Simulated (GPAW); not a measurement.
Ge:

```
CELL_PARAMETERS angstrom
-3.48417 3.48417 3.48417
3.48417 -3.48417 3.48417
3.48417 3.48417 -3.48417
ATOMIC_POSITIONS crystal
Ge 0.29890 0.29890 0.29890
Ge 0.00000 0.20110 0.50000
Ge 0.20110 0.50000 0.00000
Ge 0.50000 0.00000 0.20110
Ge 0.70110 0.70110 0.70110
Ge 0.00000 0.79890 0.50000
Ge 0.79890 0.50000 0.00000
Ge 0.50000 0.00000 0.79890
```

This isn't the form of Ge at room conditions, which is diamond.

```yaml
Program: GPAW 26.7.0
Task: relaxation of cell and atoms
Functional: PBEsol
Potentials_or_basis: PAW data sets generated in the run's folder for this functional
Cutoff: 600 eV
Basis: pw
k_mesh: 6 × 6 × 6
Occupations: fermi-dirac, width 0.05 eV
Spin: no spin polarisation
```

At the start: pressure -0.1 GPa; volume 21.15 Å³/atom.

Q: How do energy, volume and symmetry change on relaxing?

A: Over 8 steps the energy falls by 2.3 meV/atom and the volume is 20.96 Å³/atom (-0.9 %); space group Ia-3 (No. 206, to 0.05 Å).

Step by step:
| step | energy change (eV) | largest force (eV/Å) | pressure (GPa) | volume (Å³) |
| --- | --- | --- | --- | --- |
| 1 | 0.0000 | 0.2403 | -0.13 | 169.18 |
| 2 | -0.0059 | 0.1918 | -0.21 | 169.17 |
| 3 | -0.0169 | 0.0152 | -0.49 | 169.04 |
| 4 | -0.0171 | 0.0019 | -0.49 | 168.96 |
| 5 | -0.0174 | 0.0168 | -0.45 | 168.79 |
| 6 | -0.0179 | 0.0285 | -0.32 | 168.41 |
| 7 | -0.0183 | 0.0252 | -0.13 | 167.94 |
| 8 | -0.0185 | 0.0103 | -0.01 | 167.70 |

Final structure:
```
CELL_PARAMETERS angstrom
-3.47398 3.47398 3.47398
3.47398 -3.47398 3.47398
3.47398 3.47398 -3.47398
ATOMIC_POSITIONS crystal
Ge 0.29536 0.29536 0.29536
Ge 0.00000 0.20464 0.50000
Ge 0.20464 0.50000 0.00000
Ge 0.50000 0.00000 0.20464
Ge 0.70464 0.70464 0.70464
Ge 0.00000 0.79536 0.50000
Ge 0.79536 0.50000 0.00000
Ge 0.50000 0.00000 0.79536
```

Caveat: the real-space grid changes only in steps as the cell moves.

Cost: the PBEsol cell relaxation behind this (8 atoms in its input) took 16 min on one thread of Arm Neoverse V1. The host was shared with other jobs, which can slow a run.
